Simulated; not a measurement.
SrMn2As2:

```
CELL_PARAMETERS angstrom
4.07631 0.00000 0.00000
-2.03815 3.53019 0.00000
0.00000 0.00000 7.35147
ATOMIC_POSITIONS crystal
Sr 0.00000 0.00000 0.00000
As 0.33333 0.66667 0.28204
As 0.66667 0.33333 0.71796
Mn 0.33333 0.66667 0.61232
Mn 0.66667 0.33333 0.38768
```

The cell is a database's computed one.

Base run:

| Property | Result |
| --- | --- |
| Program | unnamed code |
| Functional | PBEsol |
| Potentials or basis | built-in PAW |
| Cutoff | 420 eV |
| Density cutoff | 1680 eV |
| k mesh | 6 × 6 × 3 |
| Occupations | fermi-dirac, width 0.05 eV |
| Spin | non-collinear spin, ferromagnetic start, spin-orbit coupling |
| Starting moments | [[0.0, 0.0, 0.0], [0.0, 0.0, 0.0], [0.0, 0.0, 0.0], [4.0, 0.0, 0.0], [4.0, 0.0, 0.0]] μB |

Its results: band gap on the k mesh none (metal or under the smearing width); pressure -4.4 GPa; net moment 5.70 μB per cell; largest force 0.307 eV/Å.

Problem. The run is repeated on the same cell with these changes: functional from PBEsol to LDA. What comes out?

Solution. Band gap on the k mesh none (metal or under the smearing width); pressure -8.2 GPa; net moment 5.27 μB per cell; largest force 0.650 eV/Å.

LDA binds more tightly than PBEsol, so the same cell stands under less pressure.

Caveats: only a ferromagnetic start was run, and an antiferromagnetic order may lie lower in energy; the PAW data sets come from PBE, with cores solved anew for the run's functional, which leaves a small shift of forces and pressure.

Not every run made on this cell is shown here.

Wall-clock times with 5 atoms in the input: LDA band structure with spin-orbit coupling, 2.5 min on 2 threads of Intel Xeon 6975P-C (Granite Rapids); PBEsol band structure with spin-orbit coupling, 3.2 min on 2 threads of AMD EPYC 7R13 (Zen 3). Launch command: `dft run input.yaml --threads 2 --pin off --max-ram 5632MiB --backend cpu --events-out ev --progress --plain --runs-dir out`. This isn't a like-for-like benchmark. The hosts were shared, and the program was a development build.
